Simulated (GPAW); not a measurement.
# GaP (P6_3mc) in GPAW: a series of runs

The runs below take GaP through band structure, piezoelectric tensor, with BP86, PBEsol, M06-L.

Everything below comes from runs of GPAW 26.7.0. Logs are shortened: lines on timing, memory, paths and dates and some standing lists are left out, and cuts for length are marked. The log counts tension as positive stress, the text compression.

### 1 The structure

The structure is hexagonal, space group P6_3mc (No. 186). The conventional cell has a = 3.842 Å, b = 3.842 Å, c = 6.333 Å, α = 90.00°, β = 90.00°, γ = 120.00°. Around Ga (site symmetry 3m) lie 4 P at 2.36 to 2.37 Å. P (site symmetry 3m) has 4 Ga at 2.36 to 2.37 Å as nearest neighbours.

Measurements of this composition are mostly on another form, of space group No. 216.

### 2 Band structure, BP86, spin-orbit coupling, no magnetisation

The input, run.py:

```python
import numpy as np
from ase.dft.bandgap import bandgap
from ase.io import write
from ase.spacegroup import crystal
from ase.units import GPa
from gpaw import GPAW, PW, setup_paths
from gpaw.spinorbit import soc_eigenstates

setup_paths.insert(0, '.')

# Ga 2b
# P 2b
atoms = crystal(['Ga', 'P'],
                basis=[[0.3333333333, 0.6666666667, 0.00005449],
                       [0.3333333333, 0.6666666667, 0.37394551]],
                spacegroup=186, setting=1,  # P6_3mc
                cellpar=[3.84171888, 3.84171888, 6.33293273, 90.0, 90.0, 120.0],
                primitive_cell=True)

calc = GPAW(mode=PW(600),
            xc='GGA_X_B88+GGA_C_P86',
            kpts={'size': (6, 6, 3), 'gamma': True},
            occupations={'name': 'fermi-dirac', 'width': 0.05},
            nbands=18,
            convergence={'density': 1e-05, 'energy': 1e-05},
            maxiter=150,
            txt='gpaw.txt')
atoms.calc = calc
energy = atoms.get_potential_energy()
forces = atoms.get_forces()
stress = atoms.get_stress()
calc.write('gs.gpw')
write('result.traj', atoms)
print(f'Energy: {energy:.6f} eV')
print('Forces (eV/A):')
print(forces.round(4))
print('Stress (GPa):', (stress / GPa).round(3))
print('Fermi level:', round(calc.get_fermi_level(), 4), 'eV')
print(f'Gap: {bandgap(calc)[0]:.4f} eV, direct: {bandgap(calc, direct=True)[0]:.4f} eV')

path = atoms.cell.bandpath('GMKGALHA,LM,KH', npoints=60, eps=1e-4)
bs_calc = calc.fixed_density(kpts=path, symmetry='off', nbands=33,
                             convergence={'bands': 'CBM+6.0', 'eigenstates': 1e-6}, txt='bands.txt')
bs = bs_calc.band_structure()
bs.write('bs.json')
print(f'Gap on the path: {bandgap(bs_calc)[0]:.4f} eV')

soc = soc_eigenstates(bs_calc, theta=0, phi=0)
np.savetxt('soc_bands.dat', soc.eigenvalues(), fmt='%.4f')
mesh = soc_eigenstates('gs.gpw', theta=0, phi=0)
np.savetxt('soc_mesh.dat', mesh.eigenvalues(), fmt='%.4f')
print('Fermi level with spin-orbit coupling:', round(mesh.fermi_level, 4), 'eV')
```

Potentials or basis: PAW data sets generated in the run's folder for this functional, pw.

Command:

```console
$ gpaw-setup -f GGA_X_B88+GGA_C_P86 Ga P
$ OMP_NUM_THREADS=1 python run.py
```

gpaw.txt:

```text
__  _  _
 | _ |_)|_||  |
 |__||  | ||/\| - 26.7.0

Input parameters:
  mode=PW(ecut=600.0),
  convergence={'density': 1e-05, 'energy': 1e-05},
  kpts=MonkhorstPack(size=(6, 6, 3), gamma=True),
  maxiter=150,
  nbands=18,
  occupations=Occupations(name='fermi-dirac', width=0.05),
  xc=XC(name='GGA_X_B88+GGA_C_P86')

Diagonalizing LCAO Hamiltonian
Converting LCAO to pw mode

            P

            Ga
        P

        Ga

Atoms  # Å, Bohr magnetons
|   | symbol |         x |        y |        z |    initial magnetic moments |
|---|--------|-----------|----------|----------|-----------------------------|
| 0 |     Ga | -0.000000 | 2.218017 | 0.000345 | ( 0.0000,  0.0000,  0.0000) |
| 1 |     Ga |  1.920859 | 1.109009 | 3.166811 | ( 0.0000,  0.0000,  0.0000) |
| 2 |      P | -0.000000 | 2.218017 | 2.368172 | ( 0.0000,  0.0000,  0.0000) |
| 3 |      P |  1.920859 | 1.109009 | 5.534638 | ( 0.0000,  0.0000,  0.0000) |

Unit cell  # Å
| periodic |         x |        y |        z |  lengths |     angles |
|----------|-----------|----------|----------|----------|------------|
|      yes |  3.841719 | 0.000000 | 0.000000 | 3.841719 |  90.000000 |
|      yes | -1.920859 | 3.327026 | 0.000000 | 3.841719 |  90.000000 |
|      yes |  0.000000 | 0.000000 | 6.332933 | 6.332933 | 120.000000 |

Number of symmetries: 6
Symmetry operations  # r_c * U_cc + t_c -> r_c
|   | kind |            matrix            |
|---|------|------------------------------|
| 0 |  σ   |  1, 1, 0,  0,-1, 0,  0, 0, 1 |
| 1 |  E   |  1, 0, 0,  0, 1, 0,  0, 0, 1 |
| 2 |  C3  |  0, 1, 0, -1,-1, 0,  0, 0, 1 |
| 3 |  σ   |  0,-1, 0, -1, 0, 0,  0, 0, 1 |
| 4 |  σ   | -1, 0, 0,  1, 1, 0,  0, 0, 1 |
| 5 |  C3  | -1,-1, 0,  1, 0, 0,  0, 0, 1 |

BZ-sampling:
  Number of BZ points: 108
  Number of IBZ points: 17

  Monkhorst-Pack size: [6, 6, 3]
  Monkhorst-Pack shift: [0.08333333333333333, 0.08333333333333333, 0.0]

K-points  # in reciprocal-cell coordinates
|     |                                coordinates |     weight |
|-----|--------------------------------------------|------------|
|   0 | (  0.00000000,   0.00000000,   0.00000000) | 0.00925926 |
|   1 | (  0.00000000,   0.00000000,   0.33333333) | 0.01851852 |
|   2 | (  0.16666667,   0.00000000,  -0.33333333) | 0.05555556 |
|   3 | (  0.16666667,   0.00000000,   0.00000000) | 0.05555556 |
|   4 | (  0.16666667,   0.00000000,   0.33333333) | 0.05555556 |
|   5 | (  0.33333333,  -0.16666667,   0.00000000) | 0.05555556 |
|   6 | (  0.33333333,  -0.16666667,   0.33333333) | 0.11111111 |
|   7 | (  0.33333333,   0.00000000,  -0.33333333) | 0.05555556 |
|   8 | (  0.33333333,   0.00000000,   0.00000000) | 0.05555556 |
|   9 | (  0.33333333,   0.00000000,   0.33333333) | 0.05555556 |
| ... |                                            |            |
|  16 | (  0.50000000,   0.50000000,   0.33333333) | 0.05555556 |

Plane wave coefficients: 2743
Cutoff: 600.0 eV

Spin-components: 1 (collinear spins)
Bands:           18
Projectors:      20
Spin-degeneracy: 2
Datatype:        complex128

Parallelization:
  kpt:    1
  domain: 1
  band:   1

Density:
  Valence electrons: 16.0
  Components: 1
  Grid points: [24 24 36]
  Charge: 0.0  # |e|

Potential:
  Grid points: [24 24 36]

species:
  Ga:
    name:    Gallium
    Z:       31.0
    valence: 3
    core:    28
    charge:  0.0  # [|e|]
    compensation charges:
      type: gauss
      rc: 0.37  # [Å]
      lmax: 2
    cutoffs:
      filter: 2.06  # [Å]
      core: 4.17  # [Å]
    projectors
    | kind |    occ | energy [eV] | rcut [Å] |
    |------|--------|-------------|----------|
    |   4s |  2.000 |      -9.106 |    1.164 |
    |   4p |  1.000 |      -2.718 |    1.164 |
    |    s |        |      18.106 |    1.164 |
    |    p |        |      24.494 |    1.164 |
    |    d |        |       0.000 |    1.164 |

    Using partial waves for Ga as LCAO basis

  P:
    name:    Phosphorus
    Z:       15.0
    valence: 5
    core:    10
    charge:  0.0  # [|e|]
    compensation charges:
      type: gauss
      rc: 0.30  # [Å]
      lmax: 2
    cutoffs:
      filter: 1.69  # [Å]
      core: 1.81  # [Å]
    projectors
    | kind |    occ | energy [eV] | rcut [Å] |
    |------|--------|-------------|----------|
    |   3s |  2.000 |     -14.072 |    0.953 |
    |   3p |  3.000 |      -5.604 |    0.953 |
    |    s |        |      13.140 |    0.953 |
    |    p |        |      21.607 |    0.953 |
    |    d |        |       0.000 |    0.953 |

    Using partial waves for P as LCAO basis

Reference energy: -124416.739302  # eV

eigensolver:
  PPCG
  Converge bands: occupied
  niter=2

density mixing:
  MSR1-Mixer
  Pratt-step length: 0.05
  Maximum mixing coefficient: 0.75
  Old densities: 10
  SVD Regularization: 0.005
  Good broyden scale: 1.0
  Trust region scale: 1.0
  Backstep threshold: 4.0
  History deletion threshold: 6.0
  Fourier metric: weight=20.0, sigma=0.015

occupation numbers:
  Fermi-Dirac:
    width: 0.0500  # eV

poisson solver:
  ecut: 4800.0  # eV

xc functional:
  name: GGA_X_B88+GGA_C_P86 with 2 nearest neighbor stencil

convergence criteria:
- Maximum integral of absolute [dens]ity change: 1e-05 electrons / valence electron
- Maximum [total energy] change in last 3 cyles: 1e-05 eV / valence electron
- Maximum integral of absolute [eigenst]ate change: 4e-08 eV^2 / valence electron
maximum number of iterations: 150

SCF iterations
|iter     | |      energy | eigst |  dens |
|---------|-|-------------|-------|-------|
|iter:   1| |  -17.822928 | -0.26 |       |
|iter:   2| |  -17.750379 | -2.23 | -0.83 |
|iter:   3| |  -17.417284 | -1.78 | -0.86 |
|iter:   4| |  -17.416398 | -3.22 | -1.50 |
|iter:   5| |  -17.416812 | -4.34 | -2.06 |
|iter:   6| |  -17.416915 | -5.51 | -2.75 |
|iter:   7| |  -17.416916c| -6.61 | -3.64 |
|iter:   8| |  -17.416915c| -7.39 | -3.86 |
|iter:   9| |  -17.416915c| -7.74c| -4.41 |
|iter:  10| |  -17.416915c| -8.75c| -5.35c|

Converged in 10 steps
Energy contributions relative to reference atoms: (reference = -124416.739302)

Energy contributions:
  Kinetic:          51.495064
  Coulomb:         -45.292052
  Zero:              0.029142
  External:          0.000000
  Xc:              -23.649069
  Entropy:          -0.000000
  Spinorbit:         0.000000
  ----------------------------
  Free energy:     -17.416915
  Extrapolated:    -17.416915

dipole moment: (-0.000025, -0.000047, -12.731960)  # |e|*Ang

Fermi level: 5.689
Eigenvalues  # (at kpt = [0.000, 0.000, 0.000])
| band index |      eig [eV] | occ [0-2] |
|------------|---------------|-----------|
|          0 |        -7.600 |     2.000 |
|          1 |        -5.696 |     2.000 |
|          2 |        -1.738 |     2.000 |
|          3 |         3.749 |     2.000 |
|          4 |         3.749 |     2.000 |
|          5 |         4.802 |     2.000 |
[... 8 lines left out ...]
|         14 |        10.542 |     0.000 |
|         15 |        12.939 |     0.000 |
|        ... |               |           |
|         17 |        13.441 |     0.000 |

Gap: 1.387 eV
Transition (v -> c):
  (s=0, k=0, n=7, [0.00, 0.00, 0.00]) -> (s=0, k=0, n=8, [0.00, 0.00, 0.00])
No difference between direct/indirect transitions

Forces  # eV/Ang
|        x |        y |        z |
|----------|----------|----------|
|  0.00000 |  0.00000 |  0.01501 |  # Ga   0
| -0.00000 | -0.00000 |  0.01503 |  # Ga   1
|  0.00000 |  0.00000 | -0.01503 |  # P    2
| -0.00000 |  0.00000 | -0.01504 |  # P    3

Stress tensor  # eV/Ang^3
|         x |         y |         z |
|-----------|-----------|-----------|
| -0.030514 |  0.000000 |  0.000000 |
|  0.000000 | -0.030514 | -0.000000 |
|  0.000000 | -0.000000 | -0.030152 |

# Writing to gs.gpw (mode='')
```

It took 52 s on 1 thread of Arm Neoverse V2, shared host; peak memory 0.34 GiB.

Results:

```yaml
Free_energy: -17.4169 eV
Pressure: 4.9 GPa
Largest_force: 0.015 eV/Å
Band_gap_on_the_k_mesh: 1.36 eV, direct
Band_gap_along_the_path: 1.36 eV, direct
```

Forces on the atoms (eV/Å):
```
Ga   0.000  0.000  0.015
Ga   0.000  0.000  0.015
P    0.000  0.000 -0.015
P    0.000  0.000 -0.015
```

Levels at the corners of the path, in eV from the valence-band top:
```csv
point,band 14,band 15,band 16,band 17,band 18,band 19
Γ,-0.05,0.00,0.00,1.36,1.36,1.80
M,-2.49,-1.23,-1.23,1.52,1.52,2.87
K,-3.13,-2.90,-2.90,2.22,2.22,4.94
Γ,-0.05,0.00,0.00,1.36,1.36,1.80
A,-0.70,-0.70,-0.70,2.13,2.13,2.13
L,-2.12,-2.12,-2.12,1.68,1.68,1.68
H,-1.77,-1.76,-1.76,2.47,2.47,2.48
A,-0.70,-0.70,-0.70,2.13,2.13,2.13
L,-2.12,-2.12,-2.12,1.68,1.68,1.68
M,-2.49,-1.23,-1.23,1.52,1.52,2.87
K,-3.13,-2.90,-2.90,2.22,2.22,4.94
H,-1.77,-1.76,-1.76,2.47,2.47,2.48
```

Caveat: spin-orbit coupling was added after a scalar SCF, so levels and gaps hold it while energy, forces, pressure and moments don't; this program's spin-orbit splittings come out too wide for heavy elements.

(Part 1 of 2 ends here.)
